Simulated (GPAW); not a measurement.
The system is SiRh.

```
Rh Si
1.0
     2.98301    0.00000    0.00000
     0.00000    2.98301    0.00000
     0.00000    0.00000    2.98301
Rh Si
1 1
Direct
  0.00000 0.00000 0.00000
  0.50000 0.50000 0.50000
```

The cell comes from a database or a generator and needn't be the stable form of this composition.

Base run:

- Program: GPAW 26.7.0
- Functional: RPBE
- Potentials or basis: the program's PAW data sets (release 1.2.1) made for this functional
- Cutoff: 600 eV
- Basis: pw
- k mesh: 9 × 9 × 9
- Occupations: gaussian, width 0.02 eV
- Spin: no spin polarisation

Its results: band gap on the k mesh none (metal or under the smearing width); pressure 4.5 GPa.

Question: The run is repeated on the same cell with these changes: functional from RPBE to PBEsol; potentials or basis from the program's PAW data sets (release 1.2.1) made for this functional to PAW data sets generated in the run's folder for this functional. What comes out?

Answer: Band gap on the k mesh none (metal or under the smearing width); pressure -5.2 GPa.

Wall times with 2 atoms in the input: RPBE single point, 6.4 s; PBEsol single point, 8 s. They ran on one thread of AMD EPYC 9R45 (Zen 5). The times give a sense of scale, and aren't a controlled comparison. The hosts were shared with other jobs, which can slow a run.
